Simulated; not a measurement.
The system is NaYbSe2.

```xyz
4
Lattice="2.0284 1.1711 6.9240 -2.0284 1.1711 6.9240 0.0000 -2.3422 6.9240" Properties=species:S:1:pos:R:3 pbc="T T T"
Yb    0.0000    0.0000   10.3860
Se    0.0000    0.0000   15.7373
Se    0.0000    0.0000    5.0347
Na    0.0000    0.0000    0.0000
```

Below is the output of the program for this cell. Logs are shortened: lines on timing, memory, paths and dates and some standing lists are left out, and cuts for length are marked.

```text
Warning: where an SCF of this run starts from atoms to list the orders of its open shells, Yb (site 0, from 0) starts with 0.44 μB on its 4f shell and 0.44 μB on its 5d shell, in the place of the 1.00 μB that the deck gives it: its open shells can hold no more by Hund's first rule. To start from spheres of the given moment, type scf.initial_density.shell_occupations: []
Warning: RAYON_NUM_THREADS=2 ignored (pool sized by the plan → 2); use --threads N
basis.fft_grid_basis auto: the FFT boxes are laid along the combinations [[1, 0, -1], [0, 1, -1], [0, 0, 1]] of the cell's own vectors, 4.057, 4.057 and 7.309 Å long. The dense box has 30×30×50 points. Along the cell's own vectors, as sized, it would have 50×50×50, 2.78 times as many. Of the 12 symmetry operations that the crystal satisfies within crystal.symmetry.tolerance (time reversal apart; of a slab, those that keep its plane) the dense box along the cell's own vectors carries 12, and the one as laid loses 8 of those. basis.fft_grid_basis: typed keeps the cell's own vectors: state it where this run's energies or levels are differenced outside the engine with another run's, or held beside a run that keeps those vectors.
Yb: projections on atomic orbitals take those of the free atom [Kr 4d10] 4f14 5s2 5p6 5d0 6s2, of charge +0.00 (hamiltonian.pseudopotentials.projection_atoms); the dataset's partial waves leave at most 1.5e-4 of an orbital's norm unspanned inside its sphere
scf.n_extra_bands = 10 over 33 filled bands (N_el = 65.0): the run solves 43 bands
Engine: dft, x86_64-unknown-linux-gnu
Pseudopotentials: kind: paw
Pseudopotential: Yb, paw, valence charge 24, recommended cutoff 420 eV (normal), Yb.paw
Pseudopotential: Se, paw, valence charge 16, recommended cutoff 420 eV (normal), Se.paw
Pseudopotential: Na, paw, valence charge 9, recommended cutoff 420 eV (normal), Na.paw
Functional definition: SPW92
  exchange = slater_x
  correlation = pw_c
Crystal: 4 atoms, lattice volume = 98.686 Å³
Basis set: ecut = 420 eV, 1943 PW (Γ), FFT grids on a1−a3, a2−a3, a3
Bands: 43, of which v1, the nominal top of the filled ones, is band 33 counted from 1 (32 counted from 0)
Symmetry: 12 space group operations
[... 66 lines left out ...]
  E_ewald      = -7419.105184
  E_core_change = 6.759380  (= ΣΔE_core)
  E_smearing   = -0.048076  (= −TS)
  E_closure    = -0.000000  (closes the sum)
  Σ components = -25799.740361   (vs F -25799.740361, Δ=0.00e0)
--- Forces (eV/Å), atoms counted from 1 ---
  atom   1  Yb     0.00000000     0.00000000     0.00000000
  atom   2  Se     0.00000000    -0.00000000     0.05988209
  atom   3  Se     0.00000000     0.00000000    -0.05988209
  atom   4  Na    -0.00000000     0.00000000     0.00000000
  max |Σ_I F_I| component: 1.39e-17 eV/Å
--- Stress (GPa, compression-positive) ---
       -2.254849       0.000000       0.000000
        0.000000      -2.254849       0.000000
        0.000000       0.000000      -2.375833
  P = ⅓ Tr σ = -2.2952 GPa (-22.952 kbar)
--- Band table (eV; the first three rows and the last of 130) ---
  k-point 0 ↑: bands = ["-43.6143", "-42.8305", "-38.8666", "-38.8666", "-38.8665", "-38.8665", "-38.8610", "-38.8610", "-38.8608", "-38.8608", "-38.8597", "-38.8596", "-15.8332", "-15.7407", "-15.7407", "-15.3392", "-15.3378", "-15.3378", "-4.7557", "-3.9037", "3.8460", "6.1348", "6.1348", "6.4110", "6.5211", "6.5211", "6.9235", "6.9235", "6.9278", "6.9501", "7.7111", "7.9061", "7.9061", "10.5405", "11.5201", "11.5201", "11.6108", "12.4185", "13.8107", "13.8107", "15.9792", "15.9792", "16.4666"]
  k-point 1 ↑: bands = ["-43.6139", "-42.8305", "-38.8665", "-38.8665", "-38.8665", "-38.8665", "-38.8610", "-38.8610", "-38.8608", "-38.8608", "-38.8596", "-38.8596", "-15.8274", "-15.7627", "-15.7452", "-15.3400", "-15.3389", "-15.3383", "-4.6482", "-3.9097", "4.0269", "5.7897", "6.1391", "6.2935", "6.4927", "6.5091", "6.9210", "6.9243", "6.9411", "6.9550", "7.2960", "7.6875", "7.7125", "11.0939", "11.3529", "11.8637", "12.0259", "12.5774", "13.7709", "14.1149", "15.5486", "16.2837", "16.5047"]
  k-point 2 ↑: bands = ["-43.6128", "-42.8303", "-38.8665", "-38.8665", "-38.8664", "-38.8663", "-38.8610", "-38.8610", "-38.8609", "-38.8608", "-38.8596", "-38.8595", "-15.8188", "-15.8097", "-15.7560", "-15.3453", "-15.3395", "-15.3381", "-4.3820", "-3.9164", "4.4619", "5.3543", "5.4198", "6.1386", "6.4663", "6.4805", "6.9028", "6.9092", "6.9245", "6.9515", "6.9706", "7.3830", "7.4012", "10.8316", "11.7897", "12.5674", "12.9166", "13.4929", "13.8958", "13.9449", "15.3740", "16.3853", "16.7490"]
  k-point 64 ↓: bands = ["-43.4730", "-42.8299", "-38.8591", "-38.8591", "-38.8591", "-38.8591", "-38.8536", "-38.8536", "-38.8534", "-38.8534", "-38.8523", "-38.8523", "-15.7353", "-15.6414", "-15.6414", "-15.3400", "-15.3369", "-15.3369", "-4.5882", "-4.0284", "4.7412", "5.5627", "6.2330", "6.2330", "6.7199", "6.7199", "7.1610", "7.1610", "7.1757", "7.1811", "7.3179", "7.9410", "7.9410", "11.1025", "11.6011", "11.6011", "12.5883", "13.4390", "13.8974", "13.9390", "13.9390", "16.2937", "16.2937"]
```

**Question.** Write the input and the command behind it.

**Answer.** Band structure with LDA, collinear spin, ferromagnetic start. The files as run (others can give the same):

input.yaml
```yaml
crystal:
  lattice:
    - [2.0284, 1.171097286, 6.924]
    - [-2.0284, 1.171097286, 6.924]
    - [0.0, -2.342194572, 6.924]
  atoms:
    - { symbol: Yb, position: [0.5, 0.5, 0.5], spin: 1.0 }
    - { symbol: Se, position: [0.75762, 0.75762, 0.75762] }
    - { symbol: Se, position: [0.24238, 0.24238, 0.24238] }
    - { symbol: Na, position: [0.0, 0.0, 0.0] }
hamiltonian:
  xc: lda
  pseudopotentials: { kind: paw }
magnetization:
  spin_polarized: true
kpoints:
  mp_grid: { grid: [8, 8, 8] }
  band_path:
    path:
      - [[0.0, 0.0, 0.0], [0.5, 0.0, 0.0], [0.5, 0.1857379787, -0.1857379787]]
      - [[0.8142620213, 0.5, 0.1857379787], [0.5, 0.5, 0.5], [0.0, 0.0, 0.0], [0.3428689893, 0.0, -0.3428689893]]
      - [[0.6571310107, 0.3428689893, 0.0], [0.5, 0.5, 0.0], [0.6571310107, 0.6571310107, 0.1857379787], [0.5, 0.5, 0.5]]
      - [[0.5, 0.0, 0.0], [0.8142620213, 0.3428689893, 0.3428689893]]
    npoints: 14
scf:
  occupations: { method: fermi_dirac, width: 0.05 }
  n_extra_bands: 10
output:
  forces: true
  stress: true
  eigenvalues: true
  fatbands: true
```

Potentials or basis: built-in PAW.
Run with:
```sh
$ dft run input.yaml --threads 2 --pin off --max-ram 5632MiB --backend cpu --events-out ev --progress --plain --runs-dir out
```

Caveat: spin-orbit coupling is left out, which moves the levels of the heavy elements; without U or exact exchange the f levels are misplaced, which can close gaps and shift moments and volumes; the PAW data sets come from PBE, with cores solved anew for the run's functional, which leaves a small shift of forces and pressure.

The LDA band structure behind this (4 atoms in its input) needed 17 s of wall time on 2 threads of AMD EPYC 9R45 (Zen 5), with a peak memory of 0.78 GiB. The host was shared with other jobs. The program was a development build.
